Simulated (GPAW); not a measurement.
Runs of GPAW 26.7.0 on SiC (Moissanite 3C). Symmetry: F-43m, No. 216, cubic system. The conventional cell has a = 4.358 Å, b = 4.358 Å, c = 4.358 Å, α = 90.00°, β = 90.00°, γ = 90.00°. Around Si (site symmetry -43m) lie 4 C at 1.89 Å. Around C (site symmetry -43m) lie 4 Si at 1.89 Å. 

| task | level | potentials or basis | k mesh | cutoff (eV) | maxiter | band path | band points | data set | gap on the mesh (eV) | pressure (GPa) | V0 of scaled cells (Å³/atom) | B0 (GPa) |
| --- | --- | --- | --- | --- | --- | --- | --- | --- | --- | --- | --- | --- |
| single point | TB-mBJ | GPAW PAW data sets for LDA (gpaw-data 1.2.1), pw | 10 × 10 × 10 | 800 | 150 | - | - | - | 2.30 | - | - | - |
| band structure | PBE | JTH PAW 2.0, PBE, pw | 10 × 10 × 10 | 800 | 150 | GXWKGLUWLK,UX | 80 | C jth, Si jth | 1.36 | 2.3 | - | - |
| equation of state | PBEsol+D4 | PAW data sets generated in the run's folder for this functional, pw | 10 × 10 × 10 | 800 | 150 | - | - | - | - | - | 10.29 | 225 |
| equation of state | LDA | JTH PAW 2.0, LDA, pw | 10 × 10 × 10 | 800 | 150 | - | - | C jth, Si jth | - | - | 10.13 | 231 |
| single point | LDA | the program's PAW data sets (release 1.2.1) made for this functional, pw | 8 × 8 × 8 | 650 | 80 | - | - | - | (a) | (b) | - | - |

Alike in all rows: no spin polarisation; cell as given; smearing fermi-dirac 0.05 eV.

Estimate the missing entries.

(a) 1.31; (b) -3.2.

Caveats: the program truncates these outside data sets (some runs); a model potential gives levels but no total energy (some runs); the PAW data sets were made with another functional, which shifts forces and pressure a little (some runs); the cutoff is short for stress and forces, so pressures can be off by a GPa or more (some runs).

A k mesh can miss the band edges.

Wall time of the runs with 2 atoms in the input: LDA single point, 5.8 s; TB-mBJ single point, 29 s; PBE band structure, 93 s; PBEsol+D4 equation of state, 94 s; LDA equation of state, 1.8 min. They ran on one thread of Arm Neoverse V1 or Arm Neoverse V2. Each time covers all that its run computed. The hosts were shared with other jobs, which can slow a run.
